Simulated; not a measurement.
# SO2: opening a crack plane

SO2, Aea2, a = 6.097 Å, b = 5.910 Å, c = 6.180 Å. The structure is a COD entry; whether it is the stable form wasn't checked. The program: PBE+D3(BJ), PAW, 420 eV, Γ-centred 5×5×2 mesh on 12 atoms, Gaussian smearing 0.05 eV; no spin polarisation. One cut on (100) per cell of 12 atoms is opened rigidly by x, between planes of O and O that stand 1.36 Å apart; y is the energy per area (18.263 Å², 1 eV/Å² = 16.02 J/m²).

```
x (Å) y (J/m²)
 0.00     0.000
 0.25     0.011
 0.50     0.036
 0.75     0.064
 1.00     0.091
 1.50         ?
 2.00     0.167
 3.00     0.199
 4.50     0.214
 6.00     0.220
```

**Question.** Fit the universal binding curve y = W[1 − (1 + x/l) e^(−x/l)] to the other rows, give the peak stress, and predict the missing value.

**Answer.** Least squares gives W = 0.217 J/m² and l = 0.705 Å. The stress dy/dx peaks at x = l with W/(e l) = 1.1 GPa, for rigid faces. The last row already stands above W and still climbs, so W understates the work of separation. At x = 1.50: x/l = 2.128, y = 0.136 J/m². The run gave 0.136 J/m², the same to the digits shown.

Cost: 12 runs of about 6.1 core-minutes in all, on Arm Neoverse V1 (shared hosts).